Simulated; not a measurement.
BaO: one input, then a changed one

The cell is the one relaxed in the Materials Project (mp-7487), not relaxed further here; entries there can be hypothetical.

First run: DFT, LDA, PAW with the program's default frozen-core files, scalar-relativistic.

Command: `dft run input.yaml --threads 1 --pin off --max-ram 4096MiB --backend cpu --events-out ev --progress --plain --runs-dir out` The run took about 18 s on 1 thread of a shared machine.

```yaml
crystal:
  lattice:
    - [4.759217, 0.0, 0.0]
    - [0.0, 4.759217, 0.0]
    - [0.0, 0.0, 3.951357]
  atoms:
    - { symbol: Ba, position: [0.0, 0.5, 0.27246] }
    - { symbol: Ba, position: [0.5, 0.0, 0.72754] }
    - { symbol: O, position: [0.5, 0.5, 0.0] }
    - { symbol: O, position: [0.0, 0.0, 0.0] }
kpoints:
  mp_grid: { grid: [5, 5, 6] }
  band_path:
    path:
      - [0.0, 0.0, 0.0]
      - [0.0, 0.5, 0.0]
      - [0.5, 0.5, 0.0]
      - [0.0, 0.0, 0.0]
      - [0.0, 0.0, 0.5]
      - [0.0, 0.5, 0.5]
      - [0.5, 0.5, 0.5]
      - [0.0, 0.0, 0.5]
      - [0.0, 0.5, 0.0]
    npoints: 14
scf:
  occupations: { method: fermi_dirac, width: 0.02 }
hamiltonian:
  xc: lda
  pseudopotentials: { kind: paw }
output:
  forces: true
  stress: true
  eigenvalues: true
  efg: { contact_densities: true }
  populations: true
  bader: true
  dos: { projected: true, de: 0.2, e_range: [-14, 8] }
  write_density: true
  write_potential: true
  elf: true
  volumetric_format: npy
```

Result: converged; pressure -7.07 GPa; largest force 0.456 eV/Å; gap on the k mesh 2.62 eV (the mesh can miss the band edges); 6 SCF iterations.

No spin–orbit coupling, which matters for the heavy atoms here.

The input is then changed:

```diff
@@ -24,7 +24,8 @@
     npoints: 14
 scf:
-  occupations: { method: fermi_dirac, width: 0.02 }
+  occupations: { method: methfessel_paxton, width: 0.1 }
+  mixing: { algorithm: anderson, beta: 0.9 }
 hamiltonian:
-  xc: lda
+  xc: pbesol
   pseudopotentials: { kind: paw }
 output:
@@ -34,9 +35,3 @@
   efg: { contact_densities: true }
   populations: true
-  bader: true
-  dos: { projected: true, de: 0.2, e_range: [-14, 8] }
-  write_density: true
-  write_potential: true
-  elf: true
-  volumetric_format: npy
```

Task: What does the second run give?

Result: It converged; pressure -4.87 GPa; largest force 0.359 eV/Å; gap on the k mesh 2.70 eV (the mesh can miss the band edges); 6 SCF iterations.
